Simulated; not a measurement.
# Mg5Se (Cm): a series of runs, part 2 of 2

**4. Relaxation of cell and atoms, PBE**

The input, input.yaml:

```yaml
crystal:
  lattice:
    - [5.420468, -1.720512, 0.0]
    - [5.420468, 1.720512, 0.0]
    - [-2.390487, 0.0, 7.551429]
  atoms:
    - { symbol: Se, position: [0.583233, 0.583233, 0.703526] }
    - { symbol: Mg, position: [0.279588, 0.279588, 0.672988] }
    - { symbol: Mg, position: [0.95013, 0.95013, 0.454399] }
    - { symbol: Mg, position: [0.656875, 0.656875, 0.29167] }
    - { symbol: Mg, position: [0.339645, 0.339645, 0.10467] }
    - { symbol: Mg, position: [0.023862, 0.023862, 0.939414] }
hamiltonian:
  xc: pbe
  pseudopotentials: { kind: paw }
kpoints:
  mp_grid: { grid: [8, 8, 4] }
scf:
  occupations: { method: fermi_dirac, width: 0.05 }
output:
  forces: true
  stress: true
  eigenvalues: true
relax:
  f_tol: 0.01
  max_steps: 40
  cell: { stress_tol: 0.05 }
```

Launch:

```console
$ dft run input.yaml --threads 2 --pin off --max-ram 5632MiB --backend cpu --events-out ev --progress --plain --runs-dir out
```

It took 1.8 min on 2 threads of AMD EPYC 7R43 (Zen 3), shared host; peak memory 0.67 GiB.

It converged, with:

| Quantity | Value |
| --- | --- |
| Free energy | -15089.3545 eV |
| Relaxed volume | 23.42 Å³/atom |
| Relaxed cell | a = 5.642 Å, b = 5.642 Å, c = 7.847 Å, α = 105.84°, β = 105.84°, γ = 35.95° |
| Space group after relaxing (to 0.05 Å) | Cm (No. 8) |
| Energy gained by relaxing | 1.5 meV/atom |
| Ionic steps | 6 |
| Pressure after relaxing | 0.0 GPa |
| Band gap on the k mesh | none (metal or under the smearing width) |

Step by step:
| step | energy change (eV) | largest force (eV/Å) | volume (Å³) |
| --- | --- | --- | --- |
| 1 | 0.0000 | 0.0540 | 140.85 |
| 2 | -0.0078 | 0.0238 | 140.98 |
| 3 | -0.0087 | 0.0146 | 140.78 |
| 4 | -0.0091 | 0.0075 | 140.38 |
| 5 | -0.0092 | 0.0012 | 140.52 |
| 6 | -0.0091 | 0.0012 | 140.52 |

Final structure:
```yaml
crystal:
  lattice:
    - [5.36683, -1.74150, 0.04100]
    - [5.36683, 1.74150, 0.04100]
    - [-2.30971, 0.00000, 7.49983]
  atoms:
    - { symbol: Se, position: [0.58529, 0.58529, 0.70272] }
    - { symbol: Mg, position: [0.28091, 0.28091, 0.67231] }
    - { symbol: Mg, position: [0.95108, 0.95108, 0.45558] }
    - { symbol: Mg, position: [0.65617, 0.65617, 0.29298] }
    - { symbol: Mg, position: [0.33785, 0.33785, 0.10497] }
    - { symbol: Mg, position: [0.02204, 0.02204, 0.93810] }
```

Levels at points of the mesh, in eV from the Fermi level:
```
              k point  band 31  band 32  band 33  band 34  band 35  band 36
   (0.00, 0.00, 0.00)    -1.63    -1.40    -0.62     0.21     2.00     2.82
  (0.00, 0.00, -0.50)    -1.40    -1.15    -0.30     0.16     0.42     1.37
  (0.00, -0.50, 0.00)    -1.90    -0.85    -0.35    -0.07     0.24     1.45
 (0.00, -0.50, -0.50)    -1.51    -1.44     0.11     0.25     0.86     1.28
 (-0.50, -0.50, 0.00)    -2.10    -1.43    -0.22     1.29     1.97     3.32
(-0.50, -0.50, -0.50)    -2.01    -1.43    -0.49     1.17     1.89     3.19
```

Caveat: the plane-wave basis is chosen anew once the cell has moved, so the energies of steps on either side of that aren't comparable.

**5. Relaxation of cell and atoms, PBEsol**

input.yaml: that of step 4 with these lines changed.

```diff
@@ -13,3 +13,3 @@
 hamiltonian:
-  xc: pbe
+  xc: pbesol
   pseudopotentials: { kind: paw }
```

Launch:

```console
$ dft run input.yaml --threads 2 --pin off --max-ram 5632MiB --backend cpu --events-out ev --progress --plain --runs-dir out
```

Run time: 2.2 min. Hardware: 2 threads of Intel Xeon Platinum 8375C at 2.90GHz (Ice Lake), shared host; peak memory 0.65 GiB.

The run converged. Its results:

```yaml
Free_energy: -14985.7913 eV
Relaxed_volume: 22.78 Å³/atom
Relaxed_cell: a = 5.593 Å, b = 5.593 Å, c = 7.764 Å, α = 105.72°, β = 105.72°, γ = 35.95°
Space_group_after_relaxing_to_0.05_Å: Cm (No. 8)
Energy_gained_by_relaxing: 3.8 meV/atom
Ionic_steps: 6
Pressure_after_relaxing: 0.0 GPa
Largest_force_after_relaxing: 0.007 eV/Å
Band_gap_on_the_k_mesh: none (metal or under the smearing width)
```

Forces in eV/Å, atoms in the order of the input:
```
Se  -0.001  0.000 -0.001
Mg  -0.002  0.000  0.001
Mg   0.006  0.000  0.003
Mg  -0.004  0.000 -0.001
Mg  -0.003  0.000 -0.001
Mg   0.003  0.000 -0.001
```

The path:
| step | energy change (eV) | largest force (eV/Å) | volume (Å³) |
| --- | --- | --- | --- |
| 1 | 0.0000 | 0.1123 | 140.85 |
| 2 | -0.0205 | 0.0349 | 137.75 |
| 3 | -0.0225 | 0.0229 | 136.68 |
| 4 | -0.0228 | 0.0200 | 136.80 |
| 5 | -0.0231 | 0.0069 | 136.69 |
| 6 | -0.0229 | 0.0069 | 136.69 |

Final structure:
```cif
data_structure
_symmetry_space_group_name_H-M 'P 1'
_symmetry_Int_Tables_number 1
_cell_length_a 5.5933
_cell_length_b 5.5933
_cell_length_c 7.7641
_cell_angle_alpha 105.721
_cell_angle_beta 105.721
_cell_angle_gamma 35.950
_cell_volume 136.69
loop_
_atom_site_label
_atom_site_type_symbol
_atom_site_fract_x
_atom_site_fract_y
_atom_site_fract_z
_atom_site_occupancy
Se1 Se 0.58640 0.58640 0.70243 1
Mg1 Mg 0.28214 0.28214 0.67267 1
Mg2 Mg 0.95092 0.95092 0.45556 1
Mg3 Mg 0.65531 0.65531 0.29440 1
Mg4 Mg 0.33637 0.33637 0.10393 1
Mg5 Mg 0.02219 0.02219 0.93768 1
```

Levels at points of the mesh, in eV from the Fermi level:
```
              k point  band 30  band 31  band 32  band 33  band 34  band 35  band 36  band 37
   (0.00, 0.00, 0.00)    -2.64    -1.65    -1.39    -0.61     0.24     2.01     2.87     3.59
  (0.00, 0.00, -0.50)    -3.54    -1.39    -1.18    -0.30     0.16     0.44     1.38     3.88
  (0.00, -0.50, 0.00)    -2.50    -1.92    -0.88    -0.35    -0.08     0.24     1.49     1.81
 (0.00, -0.50, -0.50)    -2.51    -1.52    -1.46     0.10     0.26     0.90     1.30     1.87
 (-0.50, -0.50, 0.00)    -3.36    -2.15    -1.43    -0.18     1.33     2.06     3.33     4.22
(-0.50, -0.50, -0.50)    -3.07    -2.02    -1.43    -0.48     1.17     1.95     3.23     4.24
```

Caveat: the plane-wave basis is chosen anew once the cell has moved, so the energies of steps on either side of that aren't comparable; the PAW data sets come from PBE, with cores solved anew for the run's functional, which leaves a small shift of forces and pressure.

**6. Relaxation of cell and atoms, PBEsol+D3(BJ)**

input.yaml: that of step 5 with these lines changed.

```diff
@@ -15,2 +15,3 @@
   pseudopotentials: { kind: paw }
+  dispersion: d3bj
 kpoints:
@@ -23,2 +24,6 @@
   eigenvalues: true
+  write_density: true
+  write_potential: true
+  elf: true
+  volumetric_format: npy
 relax:
```

Potentials or basis: built-in PAW.

Launch:

```console
$ dft run input.yaml --threads 2 --pin off --max-ram 5632MiB --backend cpu --events-out ev --progress --plain --runs-dir out
```

Wall time 2.7 min (2 threads of Intel Xeon Platinum 8375C at 2.90GHz (Ice Lake), shared host); peak memory 0.66 GiB.

Results (log left out):

- Free energy: -14987.4705 eV
- Relaxed volume: 21.50 Å³/atom
- Relaxed cell: a = 5.513 Å, b = 5.513 Å, c = 7.537 Å, α = 105.49°, β = 105.49°, γ = 35.93°
- Space group after relaxing (to 0.05 Å): Cm (No. 8)
- Energy gained by relaxing: 20.4 meV/atom
- Ionic steps: 7
- Pressure after relaxing: 0.0 GPa
- Largest force after relaxing: 0.003 eV/Å
- Band gap on the k mesh: none (metal or under the smearing width)

Forces in eV/Å, atoms in the order of the input:
```
Se  -0.002  0.000  0.002
Mg   0.002  0.000  0.000
Mg   0.001  0.000 -0.001
Mg   0.001  0.000 -0.001
Mg   0.001  0.000  0.000
Mg  -0.002  0.000  0.000
```

Step by step:
```
step  energy change (eV)  largest force (eV/Å)  volume (Å³)
   1              0.0000                0.1111       140.85
   2             -0.1123                0.0648       131.39
   3             -0.1209                0.0299       128.98
   4             -0.1218                0.0165       129.28
   5             -0.1222                0.0379       129.23
   6             -0.1228                0.0027       129.01
   7             -0.1224                0.0030       129.01
```

Final structure:
```cif
data_structure
_symmetry_space_group_name_H-M 'P 1'
_symmetry_Int_Tables_number 1
_cell_length_a 5.5133
_cell_length_b 5.5133
_cell_length_c 7.5366
_cell_angle_alpha 105.495
_cell_angle_beta 105.495
_cell_angle_gamma 35.927
_cell_volume 129.01
loop_
_atom_site_label
_atom_site_type_symbol
_atom_site_fract_x
_atom_site_fract_y
_atom_site_fract_z
_atom_site_occupancy
Se1 Se 0.59037 0.59037 0.70310 1
Mg1 Mg 0.28693 0.28693 0.67156 1
Mg2 Mg 0.95107 0.95107 0.45216 1
Mg3 Mg 0.65448 0.65448 0.29727 1
Mg4 Mg 0.33071 0.33071 0.10106 1
Mg5 Mg 0.01977 0.01977 0.94152 1
```

Levels at points of the mesh, in eV from the Fermi level:
```csv
k point,band 30,band 31,band 32,band 33,band 34,band 35,band 36,band 37
"(0.00, 0.00, 0.00)",-2.74,-1.72,-1.32,-0.65,0.34,2.12,2.95,3.80
"(0.00, 0.00, -0.50)",-3.59,-1.32,-1.23,-0.36,0.17,0.47,1.45,4.03
"(0.00, -0.50, 0.00)",-2.61,-2.00,-0.93,-0.37,-0.14,0.21,1.56,1.84
"(0.00, -0.50, -0.50)",-2.65,-1.59,-1.48,0.03,0.25,0.98,1.33,1.93
"(-0.50, -0.50, 0.00)",-3.45,-2.25,-1.36,-0.06,1.46,2.31,3.45,4.22
"(-0.50, -0.50, -0.50)",-3.11,-2.01,-1.36,-0.45,1.25,2.10,3.36,4.27
```

Caveat: the plane-wave basis is chosen anew once the cell has moved, so the energies of steps on either side of that aren't comparable; pairwise dispersion overbinds metals, which lowers pressure and volume; the PAW data sets come from PBE, with cores solved anew for the run's functional, which leaves a small shift of forces and pressure.

**7. The reference run**

An earlier run on the cell as given: functional PBEsol; potentials or basis built-in PAW; cutoff 420 eV (not typed: the program's choice for these potentials); k mesh 8 × 8 × 4; occupations fermi-dirac, width 0.05 eV; no spin polarisation.

* Pressure: -1.0 GPa
* Largest force: 0.112 eV/Å
* Band gap on the k mesh: none (metal or under the smearing width)

**8. The runs side by side**

| task | level | cell | cutoff (eV) | gap on the mesh (eV) | pressure (GPa) | relaxed volume (Å³/atom) | largest force (eV/Å) |
| --- | --- | --- | --- | --- | --- | --- | --- |
| relaxation of cell and atoms | PBEsol | relaxed | 420 | none | 0.0 | 22.78 | 0.01 |
| relaxation of cell and atoms | r2SCAN | relaxed | 500 | none | 0.0 | 23.07 | 0.01 |
| relaxation of cell and atoms | PBE | relaxed | 420 | none | 0.0 | 23.42 | - |
| relaxation of cell and atoms | PBEsol+D3(BJ) | relaxed | 420 | none | 0.0 | 21.50 | - |
| single point | PBEsol | as given | 420 | none | -1.0 | - | 0.11 |

Alike in all rows: potentials or basis built-in PAW; no spin polarisation; k mesh 8 × 8 × 4; smearing fermi-dirac 0.05 eV.

Caveats: the plane-wave basis is chosen anew once the cell has moved, so the energies of steps on either side of that aren't comparable (some runs); the PAW data sets come from PBE, with cores solved anew for the run's functional, which leaves a small shift of forces and pressure (some runs); pairwise dispersion overbinds metals, which lowers pressure and volume (some runs).

Absolute energies hang on the potentials; compare differences alone.
